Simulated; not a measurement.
Input and command of a plane-wave DFT calculation:

```yaml
crystal:
  lattice:
    - [5.3484276426, 0.0, 0.0]
    - [0.0, 5.3484276426, 0.0]
    - [0.0, 0.0, 5.2219623584]
  atoms:
    - { symbol: Cs, position: [0.0, 0.0, 0.0] }
    - { symbol: Hg, position: [0.5, 0.5, 0.5] }
    - { symbol: Cl, position: [0.0, 0.5, 0.5] }
    - { symbol: Cl, position: [0.5, 0.0, 0.5] }
    - { symbol: Cl, position: [0.5, 0.5, 0.0] }
basis:
  ecutwfc: 420
kpoints:
  mp_grid: { grid: [8, 8, 8] }
hamiltonian:
  xc: pbesol
scf:
  occupations: { method: gaussian, width: 0.1 }
output:
  forces: true
  stress: true
  eigenvalues: true
relax:
  adjacent_minimum: "off"
  f_tol: 0.008
  max_steps: 40
  cell: { stress_tol: 0.015, fix: [a, b, gamma] }
```

```bash
dft run input.yaml --threads 1 --pin off --max-ram 2560MiB --backend cpu --events-out ev --progress --plain --runs-dir out
```

Processor: Arm Neoverse V1, 1 thread, on a host shared with other jobs.

How long does it run, and how much memory does it take?

About 79 s on 1 thread of Arm Neoverse V1, with other jobs on the host, peak memory 0.56 GiB. It solves 30 bands at 75 k points (the mesh reduced by symmetry) with about 2913 plane waves (on the last cell), in 26 SCF iterations over 4 ionic steps.
